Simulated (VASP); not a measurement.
# SiO2 (Quartz) (P3_121) in VASP: settings compared

The runs below take SiO2 (Quartz) through relaxation of shape and atoms at fixed volume, relaxation of cell and atoms, with LDA, PBEsol.

Program: VASP 6.6.1. These are calculated values, not measurements. Logs are shortened: lines on timing, memory, paths and dates and some standing lists are left out, and cuts for length are marked.

## 1. The crystal as given

The structure is trigonal, space group P3_121 (No. 152). The conventional cell has a = 4.916 Å, b = 4.916 Å, c = 5.409 Å, α = 90.00°, β = 90.00°, γ = 120.00°. Si (site symmetry 2) is surrounded by 4 O at 1.61 Å. Around O (site symmetry 1) lie 2 Si at 1.61 Å.

## 2. Relaxation of shape and atoms at fixed volume, LDA (a relaxed cell with its volume scaled by 1.06)

File INCAR:

```
SYSTEM = SiO2
ALGO = Normal ; EDIFF = 1E-7
EDIFFG = -0.01 ; ENCUT = 600
GGA = CA ; IBRION = 2
ISIF = 4 ; ISMEAR = 0
KPAR = 4 ; LASPH = .TRUE.
LCHARG = .FALSE. ; LREAL = .FALSE.
LWAVE = .FALSE. ; NELM = 80
NSW = 40 ; PREC = Accurate
SIGMA = 0.03
```

File KPOINTS:

```
k-points
0
G
  6 6 5
  0 0 0
```

File POSCAR:

```
SiO2                                    
1.0
    4.9584506762     -0.0000000000      0.0000000000
   -2.4792253381      4.2941442491      0.0000000000
    0.0000000000     -0.0000000000      5.4708681632
  Si              O             
     3     6
Direct
     0.5361353412048434    0.0000000000000000    0.3333333332999970
     1.0000000000000000    0.5361353412048434    0.6666666667000030
     0.4638646587951565    0.4638646587951565    0.0000000000000000
     0.1336898829254788    0.4110253287433281    0.8885982588750425
     0.5889746712566718    0.7226645541821508    0.2219315921750394
     0.2773354458178492    0.8663101170745212    0.5552649255750455
     0.4110253287433281    0.1336898829254788    0.1114017411249576
     0.7226645541821508    0.5889746712566718    0.7780684078249605
     0.8663101170745212    0.2773354458178492    0.4447350744249547
```

Potentials or basis: VASP PAW LDA potentials, release 64 (Si, O).

Command:

```
cat potpaw_LDA.64/Si/POTCAR potpaw_LDA.64/O/POTCAR > POTCAR
mpirun -np 4 vasp_std > vasp.out
```

OUTCAR:

```text
SYSTEM = SiO2
   EDIFF = 1E-7
   EDIFFG = -0.01
   ENCUT = 600
   GGA = CA
   IBRION = 2
   ISIF = 4
   ISMEAR = 0
   LASPH = .TRUE.
   LREAL = .FALSE.
   NELM = 80
   NSW = 40
   PREC = Accurate

 ion  position               nearest neighbor table
   1  0.536  0.000  0.333-   5 1.64   9 1.64   7 1.65   6 1.65   3 3.09   3 3.09   2 3.09   2 3.09

   2  0.000  0.536  0.667-   8 1.64   6 1.64   4 1.65   9 1.65   3 3.09   3 3.09   1 3.09   1 3.09

   3  0.464  0.464  0.000-   4 1.64   7 1.64   8 1.65   5 1.65   2 3.09   2 3.09   1 3.09   1 3.09

   4  0.134  0.411  0.889-   3 1.64   2 1.65
   5  0.589  0.723  0.222-   1 1.64   3 1.65
   6  0.277  0.866  0.555-   2 1.64   1 1.65
   7  0.411  0.134  0.111-   3 1.64   1 1.65
   8  0.723  0.589  0.778-   2 1.64   3 1.65
   9  0.866  0.277  0.445-   1 1.64   2 1.65

  LATTYP: Found a hexagonal cell.
 ALAT       =     4.9584506762
 C/A-ratio  =     1.1033422576

  Lattice vectors:

 A1 = (   4.9584506762,   0.0000000000,   0.0000000000)
 A2 = (  -2.4792253381,   4.2941442491,   0.0000000000)
 A3 = (   0.0000000000,   0.0000000000,   5.4708681632)

Analysis of symmetry for initial positions (statically):
=====================================================================
 Subroutine PRICEL returns:
 Original cell was already a primitive cell.

 Routine SETGRP: Setting up the symmetry group for a
 hexagonal supercell.

 Subroutine GETGRP returns: Found  6 space group operations
 (whereof  2 operations were pure point group operations)
 out of a pool of 24 trial point group operations.

The static configuration has the point symmetry C_2 .
 The point group associated with its full space group is D_3 .

Analysis of symmetry for dynamics (positions and initial velocities):
=====================================================================
 Subroutine PRICEL returns:
 Original cell was already a primitive cell.

 Routine SETGRP: Setting up the symmetry group for a
 hexagonal supercell.

 Subroutine GETGRP returns: Found  6 space group operations
 (whereof  2 operations were pure point group operations)
 out of a pool of 24 trial point group operations.

The dynamic configuration has the point symmetry C_2 .
 The point group associated with its full space group is D_3 .

 Subroutine INISYM returns: Found  6 space group operations
 (whereof  2 operations are pure point group operations),
 and found     1 'primitive' translations

----------------------------------------------------------------------------------------

                                     Primitive cell

  volume of cell :     116.4874

  direct lattice vectors                    reciprocal lattice vectors
     4.958450676  0.000000000  0.000000000     0.201675899  0.116437635  0.000000000
    -2.479225338  4.294144249  0.000000000     0.000000000  0.232875270  0.000000000
     0.000000000  0.000000000  5.470868163     0.000000000  0.000000000  0.182786346

  length of vectors
     4.958450676  4.958450676  5.470868163     0.232875270  0.232875270  0.182786346

  position of ions in fractional coordinates (direct lattice)
     0.536135341  0.000000000  0.333333333
     0.000000000  0.536135341  0.666666667
     0.463864659  0.463864659  0.000000000
     0.133689883  0.411025329  0.888598259
     0.588974671  0.722664554  0.221931592
     0.277335446  0.866310117  0.555264926
     0.411025329  0.133689883  0.111401741
     0.722664554  0.588974671  0.778068408
     0.866310117  0.277335446  0.444735074

  ion indices of the primitive-cell ions
   primitive index   ion index
                 1           1
                 2           2
                 3           3
                 4           4
                 5           5
                 6           6
                 7           7
                 8           8
                 9           9

----------------------------------------------------------------------------------------

 KPOINTS: k-points

Automatic generation of k-mesh.
 Grid dimensions read from file:
 generate k-points for:    6    6    5

 Generating k-lattice:

  Cartesian coordinates                     Fractional coordinates (reciprocal lattice)
     0.033612650  0.019406272  0.000000000     0.166666667  0.000000000  0.000000000
     0.000000000  0.038812545  0.000000000     0.000000000  0.166666667  0.000000000
     0.000000000  0.000000000  0.036557269     0.000000000  0.000000000  0.200000000

  Length of vectors
     0.038812545  0.038812545  0.036557269

  Shift w.r.t. Gamma in fractional coordinates (k-lattice)
     0.000000000  0.000000000  0.000000000

 Subroutine IBZKPT returns following result:
 ===========================================

 Found     27 irreducible k-points:

 Following reciprocal coordinates:
            Coordinates               Weight
  0.000000  0.000000  0.000000      1.000000
  0.166667  0.000000  0.000000      6.000000
  0.333333  0.000000  0.000000      6.000000
  0.500000  0.000000  0.000000      3.000000
  0.166667  0.166667  0.000000      6.000000
  0.333333  0.166667  0.000000     12.000000
[... 16 lines left out ...]
  0.500000  0.000000  0.400000      6.000000
  0.166667  0.166667  0.400000     12.000000
 [... further k-points ...]
   k-points           NKPTS =     27   k-points in BZ     NKDIM =     27   number of bands    NBANDS=     29
   number of dos      NEDOS =    301   number of ions     NIONS =      9
   total plane-waves  NPLWV =  76800
   dimension x,y,z NGX =    40 NGY =   40 NGZ =   48
   dimension x,y,z NGXF=    80 NGYF=   80 NGZF=   96
   ions per type =               3   6
   NGX,Y,Z   is equivalent  to a cutoff of  13.41, 13.41, 14.59 a.u.
   NGXF,Y,Z  is equivalent  to a cutoff of  26.82, 26.82, 29.17 a.u.
 SYSTEM =  SiO2
   PREC   = accura    normal or accurate (medium, high low for compatibility)
   ISTART =      0    job   : 0-new  1-cont  2-samecut
   ICHARG =      2    charge: 1-file 2-atom 10-const
   ISPIN  =      1    spin polarized calculation?
   LNONCOLLINEAR =      F non collinear calculations
   LSORBIT =      F    spin-orbit coupling
   LASPH  =      T    aspherical Exc in radial PAW
   ENCUT  =  600.0 eV  44.10 Ry    6.64 a.u.   9.90  9.90 10.93*2*pi/ulx,y,z
   NELM   =     80;   NELMIN=  2; NELMDL= -5     # of ELM steps
   EDIFF  = 0.1E-06   stopping-criterion for ELM
   LREAL  =      F    real-space projection
   EDIFFG = -.1E-01   stopping-criterion for IOM
   NSW    =     40    number of steps for IOM
   IBRION =      2    ionic relax: 0-MD 1-quasi-New 2-CG
   NFREE  =      1    steps in history (QN), initial steepest desc. (CG)
   ISIF   =      4    stress and relaxation
   ISYM   =      2    0-nonsym 1-usesym 2-fastsym
   POTIM  = 0.5000    time-step for ionic-motion
   TEBEG  =    0.0;   TEEND  =   0.0 temperature during run
   PSTRESS=    0.0 pullay stress
   NELECT =      48.0000    total number of electrons
   NUPDOWN=      -1.0000    fix difference up-down
   EMIN   =  10.00;   EMAX   =-10.00  energy-range for DOS
   EFERMI =   0.00;   METHOD = LEGACY
   ISMEAR =     0;   SIGMA  =   0.03  broadening in eV -4-tet -1-fermi 0-gaus
   EFERMI_NEDOS =   21; number of points for ismear=-14 and -15
   IALGO  =     38    algorithm
   IMIX   =      4    mixing-type and parameters
     AMIX     =   0.40;   BMIX     =  1.00
     AMIX_MAG =   1.60;   BMIX_MAG =  1.00
  volume/ion in A,a.u.               =      12.94        87.34
  Fermi-wavevector in a.u.,A,eV,Ry     =   1.218229  2.302119 20.192162  1.484082
  Thomas-Fermi vector in A             =   2.353523
   LORBIT       =      0    0 simple, 1 ext, 2 COOP (PROOUT), +10 PAW based schemes
   GGA     = CA    functional components
   LHFCALC =     F    Hartree Fock is set to
   AEXX    =    0.0000 exact exchange contribution
   IVDW    =     0    specifies the selected vdW correction
   LEPSILON=     F    determine dielectric tensor
   LRPA    =     F    only Hartree local field effects (RPA)
 conjugate gradient relaxation of ions
 non-spin polarized calculation
 Gauss-broadening in eV      SIGMA  =   0.03
  energy-cutoff  :      600.00
  volume of cell :      116.49
 maximum number of plane-waves:      3903
   NGX = 19   NGY = 19   NGZ = 21

--------------------------------------- Ionic step        1  -------------------------------------------

 number of electron      48.0000004 magnetization

 Free energy of the ion-electron system (eV)
  ---------------------------------------------------
  ext. energy  EPLUGINS =         0.00000000
  ---------------------------------------------------
  free energy    TOTEN  =       -77.72454255 eV

  energy without entropy =      -77.72454255  energy(sigma->0) =      -77.72454255

------------------------ aborting loop because EDIFF is reached ----------------------------------------

  FORCE on cell =-STRESS in cart. coord.  units (eV):
  Direction    XX          YY          ZZ          XY          YZ          ZX
  --------------------------------------------------------------------------------------
  -------------------------------------------------------------------------------------
  Total       -7.5778659     -7.5778659     -7.7471681      0.0000000      0.0000000      0.0000000
  in kB     -104.2266117   -104.2266117   -106.5552089      0.0000000      0.0000000      0.0000000
  external PRESSURE =    -105.0028108 kB  Pullay stress =       0.0000000 kB
[... 110 lines left out ...]
  FREE ENERGIE OF THE ION-ELECTRON SYSTEM (eV)
  ---------------------------------------------------
  free  energy   TOTEN  =       -77.8574435591 eV

  energy  without entropy=      -77.8574435591  energy(sigma->0) =      -77.85744356

[... ionic steps 4 to 15 ...]

--------------------------------------- Ionic step       16  -------------------------------------------

 number of electron      47.9999988 magnetization

------------------------ aborting loop because EDIFF is reached ----------------------------------------

  FORCE on cell =-STRESS in cart. coord.  units (eV):
  Direction    XX          YY          ZZ          XY          YZ          ZX
  --------------------------------------------------------------------------------------
  -------------------------------------------------------------------------------------
  Total       -1.2379660     -1.2379660     -1.1739819     -0.0000000      0.0000000      0.0000000
  in kB      -17.0270899    -17.0270899    -16.1470468     -0.0000000      0.0000000      0.0000000
  external PRESSURE =     -16.7337422 kB  Pullay stress =       0.0000000 kB
[... 71 lines left out ...]
  energy  without entropy=      -77.9138180449  energy(sigma->0) =      -77.91381804

--------------------------------------- Ionic step       18  -------------------------------------------

 number of electron      47.9999988 magnetization

 Free energy of the ion-electron system (eV)
  ---------------------------------------------------
  ext. energy  EPLUGINS =         0.00000000
  ---------------------------------------------------
  free energy    TOTEN  =       -77.91395500 eV

  energy without entropy =      -77.91395500  energy(sigma->0) =      -77.91395500

 E-fermi :   0.7443     XC(G=0):  -9.6354

 val. band max:        0.6186570804   @ k =   0.3333   0.3333   0.0000
 cond. band min:       6.2652571271   @ k =   0.0000   0.0000   0.0000
 fundamental gap:      5.6466000467
 Fermi energy:         0.7442731636

 k-point     1 :       0.0000    0.0000    0.0000
  band No.  band energies     occupation
      1     -18.5344      2.00000
      2     -16.9884      2.00000
      3     -16.9884      2.00000
      4     -16.3464      2.00000
      5     -16.2875      2.00000
      6     -16.2875      2.00000
[... 757 lines left out ...]
     28       9.9906      0.00000
     29      10.3693      0.00000

 [... further k-points ...]
[... 5 lines left out ...]
  --------------------------------------------------------------------------------------
  -------------------------------------------------------------------------------------
  Total       -1.2185658     -1.2185658     -1.2108859     -0.0000000     -0.0000000      0.0000000
  in kB      -16.7602574    -16.7602574    -16.6546270     -0.0000000     -0.0000000      0.0000000
  external PRESSURE =     -16.7250473 kB  Pullay stress =       0.0000000 kB
[... 24 lines left out ...]
  FREE ENERGIE OF THE ION-ELECTRON SYSTEM (eV)
  ---------------------------------------------------
  free  energy   TOTEN  =       -77.9139550048 eV

  energy  without entropy=      -77.9139550048  energy(sigma->0) =      -77.91395500

 reached required accuracy - stopping structural energy minimisation
```

Wall time 6.2 min (4 MPI ranks of AMD EPYC 7R13 (Zen 3), shared host); peak memory 0.24 GiB.

What came out:

- Free energy: -77.9140 eV
- Energy gained by relaxing: 21.0 meV/atom
- Ionic steps: 18
- Pressure after relaxing: -1.7 GPa
- Largest force after relaxing: 0.008 eV/Å
- Band gap on the k mesh: 5.65 eV, indirect (least direct gap 6.00 eV)

Forces on the atoms (eV/Å):
```
Si  -0.008  0.000  0.000
Si   0.004 -0.007  0.000
Si   0.004  0.007  0.000
O   -0.003 -0.007 -0.001
O    0.008  0.001 -0.001
O   -0.005  0.006 -0.001
O   -0.005 -0.006  0.001
O   -0.003  0.007  0.001
O    0.008 -0.001  0.001
```

Step by step:
```
step  energy change (eV)  largest force (eV/Å)  pressure (GPa)
   1              0.0000                0.6438          -10.50
   2             -0.0927                0.3575           -7.85
   3             -0.1329                0.2453           -4.64
   4             -0.1532                0.2453           -4.09
   5             -0.1659                0.4220           -3.22
   6             -0.1720                0.3484           -3.10
   7             -0.1811                0.1223           -2.71
   8             -0.1813                0.1205           -2.64
   9             -0.1821                0.1144           -2.60
  10             -0.1842                0.0963           -2.47
  11             -0.1873                0.0601           -2.22
  12             -0.1888                0.0218           -1.74
  13             -0.1890                0.0111           -1.85
  14             -0.1892                0.0066           -1.81
  15             -0.1894                0.0136           -1.70
  16             -0.1894                0.0172           -1.67
  17             -0.1893                0.0552           -1.67
  18             -0.1894                0.0081           -1.67
```

Final structure:
```
CELL_PARAMETERS angstrom
4.96682 0.00000 0.00000
-2.48341 4.30139 0.00000
0.00000 0.00000 5.45245
ATOMIC_POSITIONS crystal
Si 0.52588 0.00000 0.33333
Si 0.00000 0.52588 0.66667
Si 0.47412 0.47412 0.00000
O 0.15585 0.41568 0.87438
O 0.58432 0.74016 0.20772
O 0.25984 0.84415 0.54105
O 0.41568 0.15585 0.12562
O 0.74016 0.58432 0.79228
O 0.84415 0.25984 0.45895
```

Caveat: an odd mesh through Γ misses points on the zone boundary, where band edges often lie.

## 3. Relaxation of cell and atoms, PBEsol

File INCAR:

```
SYSTEM = SiO2
PREC = Accurate
ENCUT = 600
EDIFF = 1E-6
ISMEAR = 0
SIGMA = 0.03
LREAL = .FALSE.
LASPH = .TRUE.
NELM = 80
ALGO = Normal
ISIF = 3
LWAVE = .FALSE.
LCHARG = .FALSE.
GGA = PS
IBRION = 2
NSW = 90
EDIFFG = -0.01
KPAR = 4
```

File KPOINTS:

```
regular mesh
0
G
  6 6 5
  0 0 0
```

File POSCAR:

```
SiO2
1.0
    4.9158000000      0.0000000000      0.0000000000
   -2.4579000000      4.2572076799      0.0000000000
    0.0000000000      0.0000000000      5.4091000000
Si O
3 6
Direct
    0.5303000000      0.0000000000      0.3333333333
    0.0000000000      0.5303000000      0.6666666667
    0.4697000000      0.4697000000      0.0000000000
    0.1462000000      0.4142000000      0.8810000000
    0.5858000000      0.7320000000      0.2143333333
    0.2680000000      0.8538000000      0.5476666667
    0.4142000000      0.1462000000      0.1190000000
    0.7320000000      0.5858000000      0.7856666667
    0.8538000000      0.2680000000      0.4523333333
```

Potentials or basis: VASP PAW PBE potentials, release 64 (Si, O).

Command:

```
cat potpaw_PBE.64/Si/POTCAR potpaw_PBE.64/O/POTCAR > POTCAR
mpirun -np 4 vasp_std > vasp.out
```

It took 76 s on 4 MPI ranks of Intel Xeon 6975P-C (Granite Rapids), shared host; peak memory 0.3 GiB.

It converged, with:

| Item | Value |
| --- | --- |
| Free energy | -74.0243 eV |
| Relaxed volume | 12.83 Å³/atom |
| Relaxed cell | a = 4.949 Å, b = 4.949 Å, c = 5.445 Å, α = 90.00°, β = 90.00°, γ = 120.00° |
| Space group after relaxing (to 0.05 Å) | P3_121 (No. 152) |
| Energy gained by relaxing | 4.3 meV/atom |
| Ionic steps | 7 |
| Pressure after relaxing | 0.0 GPa |
| Largest force after relaxing | 0.008 eV/Å |
| Band gap on the k mesh | 5.71 eV, indirect (least direct gap 6.02 eV) |

Forces on the atoms (eV/Å):
```
Si  -0.008  0.000  0.000
Si   0.004 -0.007  0.000
Si   0.004  0.007  0.000
O   -0.006 -0.004 -0.004
O    0.006 -0.003 -0.004
O   -0.001  0.007 -0.004
O   -0.001 -0.007  0.004
O   -0.006  0.004  0.004
O    0.006  0.003  0.004
```

Step by step:
| step | energy change (eV) | largest force (eV/Å) | pressure (GPa) | volume (Å³) |
| --- | --- | --- | --- | --- |
| 1 | 0.0000 | 0.3017 | 4.60 | 113.20 |
| 2 | 0.0445 | 0.3965 | -6.18 | 119.22 |
| 3 | -0.0386 | 0.0140 | -0.06 | 115.59 |
| 4 | -0.0386 | 0.0173 | 0.04 | 115.54 |
| 5 | -0.0387 | 0.0130 | 0.03 | 115.52 |
| 6 | -0.0387 | 0.0195 | 0.04 | 115.50 |
| 7 | -0.0387 | 0.0082 | 0.02 | 115.50 |

Final structure:
```yaml
crystal:
  lattice:
    - [4.94926, 0.00000, 0.00000]
    - [-2.47463, 4.28619, 0.00000]
    - [0.00000, 0.00000, 5.44460]
  atoms:
    - { symbol: Si, position: [0.53020, 0.00000, 0.33333] }
    - { symbol: Si, position: [0.00000, 0.53020, 0.66667] }
    - { symbol: Si, position: [0.46980, 0.46980, 0.00000] }
    - { symbol: O, position: [0.14507, 0.41281, 0.88151] }
    - { symbol: O, position: [0.58719, 0.73227, 0.21485] }
    - { symbol: O, position: [0.26773, 0.85493, 0.54818] }
    - { symbol: O, position: [0.41281, 0.14507, 0.11849] }
    - { symbol: O, position: [0.73227, 0.58719, 0.78515] }
    - { symbol: O, position: [0.85493, 0.26773, 0.45182] }
```

Levels at points of the mesh, in eV from the valence-band top:
```
           k point  band 20  band 21  band 22  band 23  band 24  band 25  band 26  band 27  band 28  band 29
(0.00, 0.00, 0.00)    -1.00    -1.00    -0.69    -0.31    -0.31     5.71     9.03     9.03     9.49     9.49
(0.50, 0.00, 0.00)    -1.09    -1.02    -0.76    -0.27    -0.04     7.94     8.71     9.39     9.42    10.25
```

Caveat: the PAW data sets were made with another functional, which shifts forces and pressure a little; an odd mesh through Γ misses points on the zone boundary, where band edges often lie. PBEsol gaps usually lie below the measured ones, often by a third to a half.
